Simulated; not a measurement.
The system is Zn2SeS.

```
Se Zn S
1.0
     1.95375    1.12800    6.38365
    -1.95375    1.12800    6.38365
     0.00000   -2.25600    6.38365
Se Zn S
1 2 1
Direct
  0.62453 0.62453 0.62453
  0.49638 0.49638 0.49638
  0.00374 0.00374 0.00374
  0.12535 0.12535 0.12535
```

The cell comes from a database or a generator and needn't be the stable form of this composition.

Base run:

* Program: an electronic-structure code
* Functional: LDA
* Potentials or basis: built-in PAW
* Cutoff: 420 eV
* Density cutoff: 1680 eV
* k mesh: 5 × 5 × 5
* Occupations: fermi-dirac, width 0.05 eV
* Spin: no spin polarisation

Its results: band gap on the k mesh 1.24 eV, direct; pressure -3.6 GPa; largest force 0.016 eV/Å.

**Question.** After a change of settings the same cell gave: band gap on the k mesh 1.37 eV, direct; pressure -1.1 GPa; largest force 0.022 eV/Å. Which change was it?
A. functional from LDA to r2SCAN; cutoff from 420 eV to 500 eV; density cutoff from 1680 eV to 2000 eV
B. functional from LDA to PBEsol
C. k mesh from 5 × 5 × 5 to 8 × 8 × 8
D. functional from LDA to r2SCAN; cutoff from 420 eV to 500 eV; density cutoff from 1680 eV to 2000 eV; k mesh from 5 × 5 × 5 to 8 × 8 × 8

**Answer.** B.

PBEsol binds less tightly than LDA, so the same cell stands under more pressure.

Caveats: odd divisions of the mesh miss points on the zone boundary, where band edges often lie, so the gap on the mesh can be too wide; the PAW data sets come from PBE, with cores solved anew for the run's functional, which leaves a small shift of forces and pressure; the density of states is complete only up to the lowest level of the last band computed.

Not every run made on this cell is shown here.

Time and hardware: 11 timed runs behind this (inputs of 4 atoms) took 5 s to 3.3 min of wall time each (median 48 s), on 2 threads of various AMD EPYC, Arm Neoverse and Intel Xeon processors, plus one NVIDIA H100 GPU for 2 of the runs. Among them: PBEsol band structure, 25 s on 2 threads; LDA band structure, 29 s on 2 threads; r2SCAN band structure, 50 s on 2 threads. Each time covers all that its run computed. The hosts were shared, so the times are rough. The program was a development build.
